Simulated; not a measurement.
## La2O3-type Th₂N₃: a workflow

**What was measured.** A measured cell of trigonal Th2N3 (space group P-3m1) at 298 K, from the Crystallography Open Database (2012, doi:10.1021/ic300025b), has a, c = 3.885, 6.185 Å and 16.17 Å³/atom.

The computed numbers are results of r²SCAN, scalar-relativistic (no spin polarisation) in a plane-wave PAW code at 500 eV, 8×8×6 k-mesh, Gaussian smearing of 0.05 eV; PAW files: the program's generated set soft_2.

The start was a prototype's sites filled with these elements; the Crystallography Open Database holds the compound in this structure.

The start, 8 % over the database's volume:

```
CELL_PARAMETERS angstrom
4.01489 0.00000 0.00000
-2.00744 3.47699 0.00000
0.00000 0.00000 6.25580
ATOMIC_POSITIONS crystal
Th 0.33333 0.66667 0.24670
Th 0.66667 0.33333 0.75330
N 0.00000 0.00000 0.00000
N 0.33333 0.66667 0.64700
N 0.66667 0.33333 0.35300
```

The first steps of the search for zero pressure:

| run | level | k-mesh | kind | V (Å³/atom) | P (GPa) | gap on the mesh (eV) |
| --- | --- | --- | --- | --- | --- | --- |
| 1 | PBE, 420 eV | 6×6×4 | fixed cell | 17.47 | -10.1 | metal |
| 2 | PBE, 420 eV | 6×6×4 | shape and atoms relaxed, volume fixed | 17.47 | -8.4 | metal |

(1) At which volume does r²SCAN reach zero pressure?

Answer:

(1) 16.27 Å³/atom, about 6.9 % under the start.

The steps that followed:

| run | level | k-mesh | kind | V (Å³/atom) | P (GPa) | E − E(final) (meV/atom) | gap on the mesh (eV) |
| --- | --- | --- | --- | --- | --- | --- | --- |
| 3 | PBE, 420 eV | 6×6×4 | shape and atoms relaxed, volume fixed | 16.59 | -2.2 | – | metal |
| 4 | PBE, 420 eV | 6×6×4 | shape and atoms relaxed, volume fixed | 16.34 | 0.0 | – | metal |
| 5 | r²SCAN | 8×8×6 | shape and atoms relaxed, volume fixed | 16.34 | -0.7 | 0.2 | metal |
| 6 | r²SCAN | 8×8×6 | shape and atoms relaxed, volume fixed | 16.27 | 0.0 | 0.0 | metal |

The cell is relaxed to zero pressure at this level.

The final structure (symmetry read at 0.01 Å). The structure is trigonal, space group P-3m1 (No. 164). Conventional cell: a = 3.910 Å, b = 3.910 Å, c = 6.143 Å, α = 90.00°, β = 90.00°, γ = 120.00°. Th (site symmetry 3m) is surrounded by 4 N at 2.35 to 2.41 Å. Around N (site symmetry -3m) lie 6 Th at 2.73 Å. Around N (site symmetry 3m) lie 4 Th at 2.35 to 2.41 Å. (Shells end 15 % past the nearest neighbour.)

```
atom  site  symmetry       x       y       z
  Th    2d       3m.  0.3333  0.6667  0.2492
   N    1a      -3m.  0.0000  0.0000  0.0000
   N    2d       3m.  0.3333  0.6667  0.6417
```

- At the final geometry the gap, band path included, is zero (metallic).
- The equation of state gives B0 = 151 GPa and B0′ = 4.1.
- Against the elements' standard states, run alike and uncorrected, the formation energy is -1.55 eV/atom.
- The runs in the table took roughly 6 core-minutes.

**Why it comes out so.**

The calculation's cell holds 39 valence electrons, an odd number. Without magnetic order each band takes two, so one stays part-filled and the crystal must be a metal. (Only strong correlation, outside this picture, could make a Mott insulator of it.) A formal count (Th⁴⁺, N³⁻) falls 1 electron a formula unit short of closing the anions' shells, so the anion bands keep holes, which fits the metal found.

**Against experiment.** r²SCAN gives 3.910, 6.143 Å and 16.27 Å³/atom, +0.6 % in volume (+0.2 % in length) from the database's cell. The axes miss by +0.6 %, −0.7 %, so errors cancel in the volume. 

For elements this heavy, spin–orbit coupling would shift levels and gaps; it isn't included here. Spin polarisation wasn't tried.
